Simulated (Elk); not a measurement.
**Moving the functional in RaF2**

```cif
data_structure
_symmetry_space_group_name_H-M 'P 1'
_symmetry_Int_Tables_number 1
_cell_length_a 4.5029
_cell_length_b 4.5029
_cell_length_c 4.5029
_cell_angle_alpha 60.000
_cell_angle_beta 60.000
_cell_angle_gamma 60.000
_cell_volume 64.56
loop_
_atom_site_label
_atom_site_type_symbol
_atom_site_fract_x
_atom_site_fract_y
_atom_site_fract_z
_atom_site_occupancy
Ra1 Ra 0.00000 0.00000 0.00000 1
F1 F 0.75000 0.75000 0.75000 1
F2 F 0.25000 0.25000 0.25000 1
```

Kept alike: task bands dos; k mesh 6 × 6 × 6; occupations fermi-dirac, width 0.05 eV; no spin polarisation. Program: Elk, all-electron APW+lo. The mesh is that of the run's cell of 3 atoms. No spin-orbit coupling.

| functional | band gap (eV) |
| --- | --- |
| BLYP | 6.136 |
| LDA | 5.711 |
| PBE | 6.075 |
| PBEsol | 5.954 |
| RPBE | 6.363 |
| TB-mBJ | 9.353 |

Runs of this series that gave no sound value for these columns are left out. Gaps are the smaller of the mesh's and the band path's.

The band gap runs from 5.711 (LDA) to 9.353 eV (TB-mBJ). From PBE: BLYP +0.061; LDA -0.364; PBEsol -0.121; RPBE +0.288; TB-mBJ +3.278.

Timing: 6 timed runs behind this (inputs of 3 atoms) took 15 to 79 s of wall time each (median 18 s), on 4 threads of AMD EPYC 7R13 (Zen 3). Launch command: `OMP_NUM_THREADS=4 elk`. The hosts were shared, so the times are rough.
